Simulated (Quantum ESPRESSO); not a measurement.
An input for Quantum ESPRESSO 7.5 (TiClO):

pw.in

```
&CONTROL
  calculation = 'scf'
  prefix = 'pwscf'
  outdir = './tmp'
  pseudo_dir = './pseudo'
  tprnfor = .true.
  tstress = .true.
  disk_io = 'low'
/
&SYSTEM
  ibrav = 0
  nat = 6
  ntyp = 3
  ecutwfc = 70
  nbnd = 34
  input_dft = 'r2scan'
  occupations = 'smearing'
  smearing = 'fd'
  degauss = 0.00367493
/
&ELECTRONS
  conv_thr = 1d-08
  electron_maxstep = 120
  mixing_beta = 0.5
/
ATOMIC_SPECIES
Ti    47.8670 Ti_ONCV_PBE-1.2.upf
Cl    35.4500 Cl_ONCV_PBE-1.2.upf
O     15.9990 O_ONCV_PBE-1.2.upf
CELL_PARAMETERS angstrom
   3.3800000000    0.0000000000    0.0000000000
   0.0000000000    3.7900000000    0.0000000000
   0.0000000000    0.0000000000    8.0300000000
ATOMIC_POSITIONS angstrom
Ti     1.6900000000    0.0000000000    7.0503400000
Ti     0.0000000000    1.8950000000    0.9796600000
Cl     0.0000000000    0.0000000000    5.4604000000
Cl     1.6900000000    1.8950000000    2.5696000000
O      0.0000000000    0.0000000000    0.5219500000
O      1.6900000000    1.8950000000    7.5080500000
K_POINTS automatic
8 7 4 0 0 0
```

File bands.in:

```
&CONTROL
  calculation = 'bands'
  prefix = 'pwscf'
  outdir = './tmp'
  pseudo_dir = './pseudo'
  disk_io = 'low'
  verbosity = 'high'
/
&SYSTEM
  ibrav = 0
  nat = 6
  ntyp = 3
  ecutwfc = 70
  nbnd = 34
  input_dft = 'r2scan'
  occupations = 'smearing'
  smearing = 'fd'
  degauss = 0.00367493
/
&ELECTRONS
  conv_thr = 1d-08
  electron_maxstep = 120
  mixing_beta = 0.5
  diago_full_acc = .true.
/
ATOMIC_SPECIES
Ti    47.8670 Ti_ONCV_PBE-1.2.upf
Cl    35.4500 Cl_ONCV_PBE-1.2.upf
O     15.9990 O_ONCV_PBE-1.2.upf
CELL_PARAMETERS angstrom
   3.3800000000    0.0000000000    0.0000000000
   0.0000000000    3.7900000000    0.0000000000
   0.0000000000    0.0000000000    8.0300000000
ATOMIC_POSITIONS angstrom
Ti     1.6900000000    0.0000000000    7.0503400000
Ti     0.0000000000    1.8950000000    0.9796600000
Cl     0.0000000000    0.0000000000    5.4604000000
Cl     1.6900000000    1.8950000000    2.5696000000
O      0.0000000000    0.0000000000    0.5219500000
O      1.6900000000    1.8950000000    7.5080500000
K_POINTS crystal
60
 0.0000000000  0.0000000000  0.0000000000 1
 0.1000000000  0.0000000000  0.0000000000 1
 0.2000000000  0.0000000000  0.0000000000 1
 0.3000000000  0.0000000000  0.0000000000 1
 0.4000000000  0.0000000000  0.0000000000 1
 0.5000000000  0.0000000000  0.0000000000 1
 0.5000000000  0.1000000000  0.0000000000 1
 0.5000000000  0.2000000000  0.0000000000 1
 0.5000000000  0.3000000000  0.0000000000 1
 0.5000000000  0.4000000000  0.0000000000 1
 0.5000000000  0.5000000000  0.0000000000 1
 0.4166666667  0.5000000000  0.0000000000 1
 0.3333333333  0.5000000000  0.0000000000 1
 0.2500000000  0.5000000000  0.0000000000 1
 0.1666666667  0.5000000000  0.0000000000 1
 0.0833333333  0.5000000000  0.0000000000 1
 0.0000000000  0.5000000000  0.0000000000 1
 0.0000000000  0.4000000000  0.0000000000 1
 0.0000000000  0.3000000000  0.0000000000 1
 0.0000000000  0.2000000000  0.0000000000 1
 0.0000000000  0.1000000000  0.0000000000 1
 0.0000000000  0.0000000000  0.0000000000 1
 0.0000000000  0.0000000000  0.2500000000 1
 0.0000000000  0.0000000000  0.5000000000 1
 0.0833333333  0.0000000000  0.5000000000 1
 0.1666666667  0.0000000000  0.5000000000 1
 0.2500000000  0.0000000000  0.5000000000 1
 0.3333333333  0.0000000000  0.5000000000 1
 0.4166666667  0.0000000000  0.5000000000 1
 0.5000000000  0.0000000000  0.5000000000 1
 0.5000000000  0.0833333333  0.5000000000 1
 0.5000000000  0.1666666667  0.5000000000 1
 0.5000000000  0.2500000000  0.5000000000 1
 0.5000000000  0.3333333333  0.5000000000 1
 0.5000000000  0.4166666667  0.5000000000 1
 0.5000000000  0.5000000000  0.5000000000 1
 0.4285714286  0.5000000000  0.5000000000 1
 0.3571428571  0.5000000000  0.5000000000 1
 0.2857142857  0.5000000000  0.5000000000 1
 0.2142857143  0.5000000000  0.5000000000 1
 0.1428571429  0.5000000000  0.5000000000 1
 0.0714285714  0.5000000000  0.5000000000 1
 0.0000000000  0.5000000000  0.5000000000 1
 0.0000000000  0.4166666667  0.5000000000 1
 0.0000000000  0.3333333333  0.5000000000 1
 0.0000000000  0.2500000000  0.5000000000 1
 0.0000000000  0.1666666667  0.5000000000 1
 0.0000000000  0.0833333333  0.5000000000 1
 0.0000000000  0.0000000000  0.5000000000 1
 0.0000000000  0.5000000000  0.0000000000 1
 0.0000000000  0.5000000000  0.1666666667 1
 0.0000000000  0.5000000000  0.3333333333 1
 0.0000000000  0.5000000000  0.5000000000 1
 0.5000000000  0.0000000000  0.5000000000 1
 0.5000000000  0.0000000000  0.2500000000 1
 0.5000000000  0.0000000000  0.0000000000 1
 0.5000000000  0.5000000000  0.0000000000 1
 0.5000000000  0.5000000000  0.1666666667 1
 0.5000000000  0.5000000000  0.3333333333 1
 0.5000000000  0.5000000000  0.5000000000 1
```

Potentials or basis: SG15 PBE 1.2.

The run is started by

```sh
$ OMP_NUM_THREADS=1 mpirun -n 2 pw.x -nk 2 -in pw.in > pw.out
$ OMP_NUM_THREADS=1 mpirun -n 2 pw.x -nk 2 -in bands.in > bands.out
```

Task: How does this run end?

Result: The run stopped without a result. It printed:

pw.out:

```text
This program is part of the open-source Quantum ESPRESSO suite
     for quantum simulation of materials; please cite
         "P. Giannozzi et al., J. Phys.:Condens. Matter 21 395502 (2009);
         "P. Giannozzi et al., J. Phys.:Condens. Matter 29 465901 (2017);
         "P. Giannozzi et al., J. Chem. Phys. 152 154105 (2020);
     in publications or presentations arising from this work. More details at

     IMPORTANT: XC functional enforced from input :
     Exchange-correlation= R2SCAN
                           (   0   0   0   0   0 497 498)
[... 776 lines left out ...]

     Total force =     0.124456     Total SCF correction =     0.000021

     Computing stress (Cartesian axis) and pressure

          total   stress  (Ry/bohr**3)                   (kbar)     P=      -12.32
  -0.00025818   0.00000000   0.00000000          -37.98        0.00        0.00
   0.00000000  -0.00021483   0.00000000            0.00      -31.60        0.00
   0.00000000   0.00000000   0.00022171            0.00        0.00       32.61

=------------------------------------------------------------------------------=
   JOB DONE.
=------------------------------------------------------------------------------=
```

Among its messages:

```text
S matrix not positive definite
```

Timing: the r2SCAN band structure behind this (6 atoms in its input) lasted 14 min of wall time on 2 MPI ranks of Arm Neoverse V1. The host was shared, so the time is rough.
